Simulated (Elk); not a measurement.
Input of an Elk 11.2.3 (patched build) run:

File elk.in:

```
tasks
  0

xctype
  20

rgkmax
  8.0

gmaxvr
  14.0

lmaxapw
  10

lmaxo
  10

nrmtscf
  1.5

nempty
  8

epspot
  1e-06

epsengy
  1e-05

maxscl
  120

stype
  3

swidth
  0.001837466

tforce
  .true.

sppath
  './'

avec
  -4.48124419503 4.48124419503 2.51194753385
  4.48124419503 -4.48124419503 2.51194753385
  4.48124419503 4.48124419503 -2.51194753385

atoms
  1
  'Si.in'
  2
  0.5000000000 0.5000000000 0.0000000000   0.000 0.000 0.000
  0.2500000000 0.7500000000 0.5000000000   0.000 0.000 0.000

ngridk
  11 11 11
```

File Si.in:

```
 'Si'                                       : spsymb
 'silicon'                                  : spname
  -14.0000                                  : spzn
   51196.73458                              : spmass
  0.534522E-06    2.1800    46.0261    400    : rminsp, rmt, rmaxsp, nrmt
   7                                        : nstsp
   1   0   1   2.00000  T                   : nsp, lsp, ksp, occsp, spcore
   2   0   1   2.00000  T
   2   1   1   2.00000  T
   2   1   2   4.00000  T
   3   0   1   2.00000  F
   3   1   1   1.00000  F
   3   1   2   1.00000  F
   1                                        : apword
    0.1500   0  F                           : apwe0, apwdm, apwve
   0                                        : nlx
  3    : nlorb
   0   2                                    : lorbl, lorbord
    0.1500   0  F                           : lorbe0, lorbdm, lorbve
    0.1500   1  F
   1   2                                    : lorbl, lorbord
    0.1500   0  F                           : lorbe0, lorbdm, lorbve
    0.1500   1  F
   2   2
    0.3000   0  F
    0.3000   1  F
```

Potentials or basis: APW+lo.

Run with:

```bash
$ OMP_NUM_THREADS=2 elk
```

What does it give for the band gap on the k mesh?

None (metal or under the smearing width).

What does it give for the density of states at the Fermi level?

0.82 states/eV per cell.

Caveat: some core charge leaks from the spheres.

Run time: the PBE single point behind this (2 atoms in its input) needed 24 s on 2 threads of Arm Neoverse V2. The host was shared with other jobs.
